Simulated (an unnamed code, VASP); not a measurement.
## C in VASP and in the unnamed code

The input INCAR:

```
ALGO = Normal ; EDIFF = 1E-7
ENCUT = 520 ; GGA = CA
ISIF = 2 ; ISMEAR = 0
LASPH = True ; LCHARG = True
LELF = True ; LREAL = False
LVHAR = True ; LWAVE = False
NBANDS = 31 ; NELM = 60
PREC = Accurate ; SIGMA = 0.05
```

Contents of KPOINTS:

```
k-points
0
Gamma
  10 10 3
```

File POSCAR:

```
C
1.0
   -2.4912907516      0.0000000000      0.0000000000
   -1.2456453758     -2.1575210791      0.0000000000
    0.3114113440      0.1797934232     10.2538776052
C
10
Direct
   -0.1937203619     -0.1937203619      0.8741556576
    0.7938703619      0.7938703619      0.7252443424
    0.0772489124      0.0772489124      0.1257869493
    0.7729010876      0.7729010876      0.4736130507
    0.0896664158      0.0896664158      0.2747969895
    0.7604835842      0.7604835842      0.3246030105
    0.1437911442      0.1437911442      0.9242937306
    0.4563588558      0.4563588558      0.6751062694
    0.4064054672      0.4064054672      0.0756656066
    0.4437445328      0.4437445328      0.5237343934
```

Input for the unnamed code:

```yaml
crystal:
  lattice:
    - [-2.4912907516, 0.0, 0.0]
    - [-1.2456453758, -2.1575210791, 0.0]
    - [0.311411344, 0.1797934232, 10.2538776052]
  atoms:
    - { symbol: C, position: [-0.1937203619, -0.1937203619, 0.8741556576] }
    - { symbol: C, position: [0.7938703619, 0.7938703619, 0.7252443424] }
    - { symbol: C, position: [0.0772489124, 0.0772489124, 0.1257869493] }
    - { symbol: C, position: [0.7729010876, 0.7729010876, 0.4736130507] }
    - { symbol: C, position: [0.0896664158, 0.0896664158, 0.2747969895] }
    - { symbol: C, position: [0.7604835842, 0.7604835842, 0.3246030105] }
    - { symbol: C, position: [0.1437911442, 0.1437911442, 0.9242937306] }
    - { symbol: C, position: [0.4563588558, 0.4563588558, 0.6751062694] }
    - { symbol: C, position: [0.4064054672, 0.4064054672, 0.0756656066] }
    - { symbol: C, position: [0.4437445328, 0.4437445328, 0.5237343934] }
basis:
  ecutwfc: 420
kpoints:
  mp_grid: { grid: [10, 10, 3] }
hamiltonian:
  xc: lda
scf:
  occupations: { method: gaussian, width: 0.05 }
output:
  forces: true
  stress: true
  eigenvalues: true
```

Alike in both runs: task single point; functional LDA; k mesh 10 × 10 × 3; occupations gaussian, width 0.05 eV; no spin polarisation.

|  | VASP | unnamed code |
| --- | --- | --- |
| version | VASP 6.6.1 | unnamed code |
| potentials or method | VASP PAW LDA potentials, release 64 (C) | scalar-relativistic, plane waves, PAW |
| plane-wave cutoff (eV) | 520 | 420 |
| valence electrons in the cell | 40 | 40 |

|  | VASP | unnamed code | unnamed code less VASP |
| --- | --- | --- | --- |
| gap on the k mesh at the Fermi level (eV) | none | none | - |
| pressure (GPa) | 5.0 | 3.4 | -1.57 |
| largest component of the traceless stress (GPa) | 25.02 | 25.07 | +0.043 |
| rms of the force components (eV/Å) | 1.287 | 1.294 | +0.0077 |

Atom by atom the forces differ by 0.011 eV/Å (rms over components). A gap of «none» marks a metal or a gap that the smearing closes.

Caveats: forces of over 1 eV/Å show positions far from the minimum, so gaps and moduli don't describe the material at rest.

How long it took:

|  | VASP | unnamed code |
| --- | --- | --- |
| wall time | not given | 4.2 s |
| run on | 1 core | 2 threads |
| processor | Intel Xeon 6975P-C (Granite Rapids) | Intel Xeon Platinum 8259CL (Skylake/Cascade Lake) |
| launch command | `mpirun -np 1 vasp_std > vasp.out` | `dft run input.yaml --threads 2 --pin off --max-ram 5120MiB --backend cpu --events-out ev --progress --plain --runs-dir out` |

Each time is that of a single run on a host shared with other jobs, which can slow it. A run may also have computed things that aren't shown. The unnamed code was a development build.
